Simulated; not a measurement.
A crystal relaxed with r2SCAN in a plane-wave code has space group Cc (No. 9) and a = 6.554 Å, b = 6.571 Å, c = 4.619 Å, β = 130.8°.

```json
{"atom": "Xx", "site": "4a", "x": "0.6296", "y": "0.6399", "z": "0.9997"}
{"atom": "N", "site": "4a", "x": "0.4376", "y": "0.8202", "z": "0.7483"}
{"atom": "O", "site": "4a", "x": "0.5578", "y": "0.5608", "z": "0.2520"}
```

The r2SCAN gap is indirect, 5.77 eV (Y to Γ), below the direct gap of 6.31 eV at Γ. HSE06 gives an indirect gap of 6.71 eV, from Y to Γ; the least direct gap is 7.28 eV at Γ–Y (0.10 of the way from Γ). With PBE the valence top lies at Y and the conduction bottom at Γ, 5.17 eV higher; the smallest vertical gap, at Γ–Y (0.10 of the way from Γ), is 5.69 eV. Meshes: r2SCAN 6×6×8, HSE06 4×4×4, PBE 6×6×8. r2SCAN's ε∞ is a tensor with principal values 2.7, 3.0, 3.3.

**Question.** Which element is Xx?
A. Bi
B. Sb
C. As
D. P

**Answer.** D. Xx is P: PNO (Cc) from a database structure. P has 2 N at 1.56 Å and 2 O at 1.60 Å; N has 2 P at 1.56 Å; O has 2 P at 1.60 Å.

No spin polarisation and no zero-point or thermal motion.

The meshes of the hybrids are coarse, so their gaps aren't converged to the digits shown.

Run times: 8 timed runs behind this (inputs of 6 atoms) took 5.4 s to 1.7 min of wall time each (median 37 s), on 4 threads of Arm Neoverse V1. For example: PBE band structure, 6.6 s; HSE06 single point, 43 s. The times give a sense of scale, and aren't a controlled comparison. The hosts were shared with other jobs. The program was a development build.
